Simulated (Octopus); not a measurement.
# LaAg (Pm-3m) in Octopus: equation of state

How stiff is LaAg in PBEsol, and what volume does it want? The cell is scaled to several volumes.

Program: Octopus 16.4. These are calculated values, not measurements. Logs are shortened: lines on timing, memory, paths and dates and some standing lists are left out, and cuts for length are marked.

## Step 1: Starting point

Symmetry: Pm-3m, No. 221, cubic system. The conventional cell has a = 3.760 Å, b = 3.760 Å, c = 3.760 Å, α = 90.00°, β = 90.00°, γ = 90.00°. Around La (site symmetry m-3m) lie 8 Ag at 3.26 Å. Around Ag (site symmetry m-3m) lie 8 La at 3.26 Å.

## Step 2: Equation of state, PBEsol, 26.58 Å³/atom

Contents of inp:

```
CalculationMode = gs
UnitsOutput = eV_Angstrom
PeriodicDimensions = 3
ExperimentalFeatures = yes
PseudopotentialSet = pseudodojo_pbesol
%LatticeParameters
 1*angstrom | 1*angstrom | 1*angstrom
%
%LatticeVectors
 3.76 | 0 | 0
 0 | 3.76 | 0
 0 | 0 | 3.76
%
%ReducedCoordinates
 "La" | 0.5 | 0.5 | 0.5
 "Ag" | 0 | 0 | 0
%
%Spacing
 0.10162162*angstrom | 0.10162162*angstrom | 0.10162162*angstrom
%
DerivativesOrder = 8
%KPointsGrid
 7 | 7 | 7
%
KPointsUseSymmetries = yes
XCFunctional = gga_x_pbe_sol + gga_c_pbe_sol
SmearingFunction = fermi_dirac
Smearing = 0.05*eV
ExtraStates = 12
Eigensolver = chebyshev_filter
ConvRelDens = 3e-7
MaximumIter = 120
```

Potentials or basis: pseudodojo_pbesol (PseudoDojo 0.4, PBEsol).

Launch:

```console
> OMP_NUM_THREADS=1 octopus > out.log
```

out.log:

```text
Running octopus

[... 13 lines left out ...]

Input: [AllElectronType = no]
Input: [PseudopotentialSet = pseudodojo_pbesol]
Reading Coordinates from ReducedCoordinates block

****************************** Species *******************************
  Species 'La'
    type             : pseudopotential
    file             : 'La.upf'
    file format      : UPF2
    valence charge   : 11.0
    atomic number    :  57
    form on file     : kleinman-bylander
    lmax             : 3
    llocal           : -1
    projectors per l : 2
    total projectors : 8
    application form : kleinman-bylander
    orbitals         : 10
    bound orbitals   : 10

  Species 'Ag'
    type             : pseudopotential
    file             : 'Ag.upf'
    file format      : UPF2
    valence charge   : 19.0
    atomic number    :  47
    form on file     : kleinman-bylander
    lmax             : 2
    llocal           : -1
    projectors per l : 2
    total projectors : 6
    application form : kleinman-bylander
    orbitals         : 10
    bound orbitals   : 10

**********************************************************************

***************************** Symmetries *****************************
Space group No.  221
International: Pm-3m
Schoenflies: Oh^1
Info: The system has    48 symmorphic symmetries that can be used.
  Index                Rotation matrix                      Fractional translations
    1 :     1   0   0     0   1   0     0   0   1      0.000000    0.000000    0.000000
    2 :    -1   0   0     0  -1   0     0   0  -1      0.000000    0.000000    0.000000
    3 :     0   1   0    -1   0   0     0   0   1      0.000000    0.000000    0.000000
    4 :     0  -1   0     1   0   0     0   0  -1      0.000000    0.000000    0.000000
    5 :    -1   0   0     0  -1   0     0   0   1      0.000000    0.000000    0.000000
    6 :     1   0   0     0   1   0     0   0  -1      0.000000    0.000000    0.000000
[... 40 lines left out ...]
   47 :     1   0   0     0   0   1     0  -1   0      0.000000    0.000000    0.000000
   48 :    -1   0   0     0   0  -1     0   1   0      0.000000    0.000000    0.000000
Info: The system also has     0 nonsymmorphic symmetries (not used for electrons).
**********************************************************************

Input: [CurvMethod = curv_affine]
Input: [DerivativesStencil = stencil_star]

****************************** Lattice *******************************
  Lattice Vectors [A]
    3.760000    0.000000    0.000000
    0.000000    3.760000    0.000000
    0.000000    0.000000    3.760000
  Cell volume =            53.1574 [A^3]
  Reciprocal-Lattice Vectors [A^-1]
    1.671060    0.000000    0.000000
    0.000000    1.671060    0.000000
    0.000000    0.000000    1.671060
  Cell angles [degree]
    alpha =   90.000
    beta  =   90.000
    gamma =   90.000
**********************************************************************

Checking if the generated full k-point grid is symmetric

    20 k-points generated from parameters :
 ---------------------------------------------------
    n =    7    7    7

    s1  =  0.50  0.50  0.50

   index |      weight  |             coordinates              |
       1 |     0.002915 |    0.000000    0.000000    0.000000  |
       2 |     0.017493 |    0.142857    0.000000    0.000000  |
       3 |     0.034985 |    0.142857    0.142857    0.000000  |
       4 |     0.023324 |    0.142857    0.142857    0.142857  |
       5 |     0.017493 |    0.285714    0.000000    0.000000  |
       6 |     0.069971 |    0.285714    0.142857    0.000000  |
[... 12 lines left out ...]
      19 |     0.069971 |    0.428571    0.428571    0.285714  |
      20 |     0.023324 |    0.428571    0.428571    0.428571  |

Input: [SmearingFunction = fermi_dirac]
[... 78 lines left out ...]
Info: Ground-state allocation done.
Info: Could not find 'restart/gs' directory for restart.
[... 18 lines left out ...]
** Warning:
**   Cannot do LCAO for all states because there are not enough atomic orbitals.
**   Required: 27. Available: 20. 7 orbitals will be randomized.

Info: Unnormalized total charge =     30.013053
Info: Renormalized total charge =     30.000000

** Warning:
**   Symmetrization discrepancy ratio (scalar) =  1.13126E-04

Info: Setting up Hamiltonian.
Info: Performing initial LCAO calculation with     20 orbitals.
Info: Getting Hamiltonian matrix elements.

Eigenvalues [eV]
 #st  Spin   Eigenvalue      Occupation
#k =       1, k = (  0.000000,  0.000000,  0.000000)
   1   --   -81.974803       2.000000
   2   --   -45.581719       2.000000
   3   --   -45.581719       2.000000
   4   --   -45.581719       2.000000
   5   --   -25.239113       2.000000
   6   --    -8.554940       2.000000
[... 12 lines left out ...]
  19   --    12.695000       1.999999
  20   --    20.866704       0.000000
#k =       2, k = (  0.142857,  0.000000,  0.000000)
   1   --   -81.926840       2.000000
   2   --   -45.570168       2.000000
   3   --   -45.570168       2.000000
   4   --   -45.501783       2.000000
   5   --   -25.215447       2.000000
   6   --    -8.601240       2.000000
[... 12 lines left out ...]
  19   --    13.074531       1.997444
  20   --    21.168020       0.000000
[... 18 further k-points ...]
Fermi energy =    13.407600 eV
Generating random wavefunctions for states       21 and above
Orthogonalizing wavefunctions.
Info: Ground-state restart information will be written to 'restart/gs'.
Info: SCF using complex wavefunctions.
Info: Starting SCF iteration.

** Warning:
**   Symmetrization discrepancy ratio (scalar) =  1.04089E-02

*********************** SCF CYCLE ITER #    1 ************************
 etot  = -5.04401763E+03 abs_ev   =  5.78E+01 rel_ev   =  1.24E-01
 ediff =        1.85E+02 abs_dens =  1.46E+00 rel_dens =  4.88E-02
Matrix vector products: 500
Converged eigenvectors: 0

#  State  KPoint  Eigenvalue [eV]  Occupation    Error
      1       1      -81.976590    2.000000   ( 9.8E-08)
      1       2      -81.976574    2.000000   ( 1.9E-05)
      1       3      -81.976559    2.000000   ( 1.9E-05)
      1       4      -81.976544    2.000000   ( 3.1E-05)
      1       5      -81.976540    2.000000   ( 2.9E-05)
      1       6      -81.976525    2.000000   ( 3.1E-05)
      1       9      -81.976513    2.000000   ( 2.6E-05)
      1       7      -81.976510    2.000000   ( 2.3E-05)
[... 23 lines left out ...]
     27       1       19.390316    0.000000   ( 6.8E-03)
     27      20       19.571104    0.000000   ( 2.4E-01)
     27      19       19.764315    0.000000   ( 2.6E-01)
     27       3       19.884741    0.000000   ( 2.3E-01)
     27       9       20.019616    0.000000   ( 2.8E-01)
     27      11       20.552445    0.000000   ( 3.2E-01)
     27      13       21.189829    0.000000   ( 3.0E-01)
     27       6       21.715873    0.000000   ( 2.7E-01)

Density of states:

----------------------------------------------------------%-----------
----------------------------------------------------------%--%--------
----------------------------------------------------------%--%--------
------------------------%---------------------------------%--%%-------
------------------------%---------------------------------%--%%-------
------------------------%------------------------%--------%--%%-------
------------------------%------------------------%-------%%-%%%%------
------------------------%------------------------%-------%%-%%%%------
%-----------------------%-------------%---------%%-------%%%%%%%%%-%--
%-----------------------%-------------%---------%%-------%%%%%%%%%%%%-
                                                            ^

Fermi energy =     8.265162 eV

**********************************************************************

*********************** SCF CYCLE ITER #    2 ************************
 etot  = -5.18665217E+03 abs_ev   =  3.85E+01 rel_ev   =  7.60E-02
 ediff =        5.24E+00 abs_dens =  1.04E+00 rel_dens =  3.46E-02
Matrix vector products: 500
Converged eigenvectors: 0
[... 219 lines left out ...]
Fermi energy =     7.963237 eV

**********************************************************************

Info: restarting mixing.

*********************** SCF CYCLE ITER #   21 ************************
 etot  = -5.17089335E+03 abs_ev   =  5.73E-03 rel_ev   =  1.14E-05
 ediff =        9.47E-04 abs_dens =  1.30E-03 rel_dens =  4.33E-05
Matrix vector products: 500
Converged eigenvectors: 0
[... 91 lines left out ...]
*********************** SCF CYCLE ITER #   29 ************************
 etot  = -5.17088686E+03 abs_ev   =  5.38E-05 rel_ev   =  1.07E-07
 ediff =        6.48E-06 abs_dens =  1.71E-06 rel_dens =  5.69E-08
Matrix vector products: 500
Converged eigenvectors: 0

#  State  KPoint  Eigenvalue [eV]  Occupation    Error
      1       1      -84.431628    2.000000   ( 4.4E-08)
      1       2      -84.431615    2.000000   ( 4.5E-08)
      1       3      -84.431602    2.000000   ( 4.6E-08)
      1       4      -84.431589    2.000000   ( 4.4E-08)
      1       5      -84.431586    2.000000   ( 4.4E-08)
      1       6      -84.431573    2.000000   ( 4.5E-08)
      1       9      -84.431562    2.000000   ( 4.4E-08)
      1       7      -84.431560    2.000000   ( 4.4E-08)
[... 23 lines left out ...]
     27       7       14.435603    0.000000   ( 9.4E-03)
     27      20       14.507233    0.000000   ( 2.7E-03)
     27       3       14.566322    0.000000   ( 1.5E-02)
     27      15       14.583858    0.000000   ( 1.0E-02)
     27      10       15.382755    0.000000   ( 5.0E-03)
     27       4       15.564781    0.000000   ( 3.9E-03)
     27       8       15.637445    0.000000   ( 6.6E-03)
     27       1       19.154900    0.000000   ( 6.8E-04)

Density of states:

---------------------------------------------------------------%------
---------------------------------------------------------------%------
---------------------------------------------------------------%------
----------------------------------------------------------%----%------
----------------------------------------------------------%----%------
----------------------------------------------------------%----%------
------------------------%---------------------------------%---%%------
------------------------%-------------------------%-------%---%%------
------------------------%-------------------------%%------%---%%%-----
%-----------------------%---------------%---------%%------%%%%%%%%%---
                                                              ^

Fermi energy =     7.963441 eV

**********************************************************************

Info: SCF converged in   29 iterations

** Warning:
**   Some of the states are not fully converged!

Info: Number of matrix-vector products:      14500
Info: Finished writing information to 'restart/gs'.

Octopus emitted 33 warnings.
```

It took 13 min on 1 thread of Arm Neoverse V1, shared host; peak memory 1.2 GiB.

What came out:

```yaml
Free_energy: -5170.9078 eV
Band_gap_on_the_k_mesh: none (metal or under the smearing width)
```

## Step 3: Equation of state, PBEsol, 26.05 Å³/atom (volume scaled by 0.98)

Edit inp of step 2 so:

```diff
@@ -9,5 +9,5 @@
 %LatticeVectors
- 3.76 | 0 | 0
- 0 | 3.76 | 0
- 0 | 0 | 3.76
+ 3.7347643403 | 0 | 0
+ 0 | 3.7347643403 | 0
+ 0 | 0 | 3.7347643403
 %
@@ -18,3 +18,3 @@
 %Spacing
- 0.10162162*angstrom | 0.10162162*angstrom | 0.10162162*angstrom
+ 0.10093958*angstrom | 0.10093958*angstrom | 0.10093958*angstrom
 %
```

Potentials or basis: pseudodojo_pbesol (PseudoDojo 0.4, PBEsol).

Launch:

```console
> OMP_NUM_THREADS=1 octopus > out.log
```

Wall time 13 min (1 thread of Arm Neoverse V1, shared host); peak memory 1.2 GiB.

Results (log left out):

```
Free energy            : -5170.9066 eV
Band gap on the k mesh : none (metal or under the smearing width)
```

## Step 4: Equation of state, PBEsol, 27.11 Å³/atom (volume scaled by 1.02)

Edit inp of step 3 so:

```diff
@@ -9,5 +9,5 @@
 %LatticeVectors
- 3.7347643403 | 0 | 0
- 0 | 3.7347643403 | 0
- 0 | 0 | 3.7347643403
+ 3.7849013879 | 0 | 0
+ 0 | 3.7849013879 | 0
+ 0 | 0 | 3.7849013879
 %
@@ -18,3 +18,3 @@
 %Spacing
- 0.10093958*angstrom | 0.10093958*angstrom | 0.10093958*angstrom
+ 0.10229463*angstrom | 0.10229463*angstrom | 0.10229463*angstrom
 %
```

Launch:

```console
> OMP_NUM_THREADS=1 octopus > out.log
```

Run time: 12 min. Hardware: 1 thread of Arm Neoverse V1, shared host; peak memory 1.2 GiB.

It converged, with:

```
Free energy            : -5170.9022 eV
Band gap on the k mesh : none (metal or under the smearing width)
```

## Step 5: Equation of state, PBEsol, 25.52 Å³/atom (volume scaled by 0.96)

Edit inp of step 4 so:

```diff
@@ -9,5 +9,5 @@
 %LatticeVectors
- 3.7849013879 | 0 | 0
- 0 | 3.7849013879 | 0
- 0 | 0 | 3.7849013879
+ 3.7091829598 | 0 | 0
+ 0 | 3.7091829598 | 0
+ 0 | 0 | 3.7091829598
 %
@@ -18,3 +18,3 @@
 %Spacing
- 0.10229463*angstrom | 0.10229463*angstrom | 0.10229463*angstrom
+ 0.10024819*angstrom | 0.10024819*angstrom | 0.10024819*angstrom
 %
@@ -32 +32,6 @@
 MaximumIter = 120
+%Output
+ density | cube
+ elf | cube
+ potential | cube
+%
```

Launch:

```console
> OMP_NUM_THREADS=1 octopus > out.log
```

Wall time 13 min (1 thread of Arm Neoverse V1, shared host); peak memory 1.2 GiB.

Results (log left out):

```yaml
Free_energy: -5170.8982 eV
Band_gap_on_the_k_mesh: none (metal or under the smearing width)
```

## Step 6: Equation of state, PBEsol, 27.64 Å³/atom (volume scaled by 1.04)

Edit inp of step 5 so:

```diff
@@ -9,5 +9,5 @@
 %LatticeVectors
- 3.7091829598 | 0 | 0
- 0 | 3.7091829598 | 0
- 0 | 0 | 3.7091829598
+ 3.8094793584 | 0 | 0
+ 0 | 3.8094793584 | 0
+ 0 | 0 | 3.8094793584
 %
@@ -18,3 +18,3 @@
 %Spacing
- 0.10024819*angstrom | 0.10024819*angstrom | 0.10024819*angstrom
+ 0.10295890*angstrom | 0.10295890*angstrom | 0.10295890*angstrom
 %
@@ -32,6 +32 @@
 MaximumIter = 120
-%Output
- density | cube
- elf | cube
- potential | cube
-%
```

Potentials or basis: pseudodojo_pbesol (PseudoDojo 0.4, PBEsol).

Launch:

```console
> OMP_NUM_THREADS=1 octopus > out.log
```

Run time: 11 min. Hardware: 1 thread of Arm Neoverse V1, shared host; peak memory 1.2 GiB.

It converged, with:

| Quantity | Value |
| --- | --- |
| Free energy | -5170.8893 eV |
| Band gap on the k mesh | none (metal or under the smearing width) |

## Step 7: Equation of state, PBEsol

Potentials or basis: pseudodojo_pbesol (PseudoDojo 0.4, PBEsol).

No new run: the results of the series are fitted here.

Results:

| Item | Value |
| --- | --- |
| Equilibrium volume | 26.41 Å³/atom (rough: see the caveat) |
| Bulk modulus | 53 GPa (rough) |

Energy against volume, from the lowest point:
```csv
volume (Å³/atom),energy (meV/atom)
25.516,4.80
26.047,0.56
26.579,0.00
27.110,2.78
27.642,9.23
```

Caveat: the fit is doubtful: noisy points or a state that changes with volume; the number of grid points is fixed, so the spacing changes with the cell, which shifts volumes and moduli.
